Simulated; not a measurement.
KAs: how the energy converges with the cutoff

KAs, Pmma, a = 4.192 Å, b = 5.012 Å, c = 6.923 Å. The structure is a Materials Project entry; whether it is the stable form wasn't checked. The program: PBE, PAW, cutoff varied, Γ-centred 10×8×6 mesh on 4 atoms, Gaussian smearing 0.10 eV; no spin polarisation. Single points at one geometry, the cutoff alone changed; ΔE is the energy at zero smearing over the run at 600 eV (runs within 0.3 meV/atom of it are left out). The runs up to 350 eV lie under the cutoff recommended for these PAW datasets.

```
cutoff (eV)  ΔE (meV/atom)
        200        2780.08
        250         398.02
        300          36.94
        350           2.69
        420              ?
```

Assume ΔE falls exponentially with the cutoff, fit y = ln ΔE against x, the cutoff in eV, to the other rows, and predict the missing value.

y = 7.930, 5.987, 3.609, 0.990. Means x = 275.0, y = 4.6290; Σ(Δx)² = 12500, ΣΔxΔy = -580.0; the slope is their ratio. y = 17.39 − 0.04640 x, a factor of ten per 50 eV. At 420 eV this gives ΔE = 0.12 meV/atom. The run gave 0.39, a ratio of 0.31. Between neighbouring rows the decay runs from a factor of ten per 44 eV to one per 83 eV, so one exponential is only a rough guide. The fast fall gives way to a slow tail, so a fit to low cutoffs promises convergence too early.

Run times: 7 of the runs behind this (PBE single point; inputs of 4 atoms) needed 3.6 to 14 s of wall time each (median 7.3 s), on 2 threads (processor not recorded). The program was a development build.
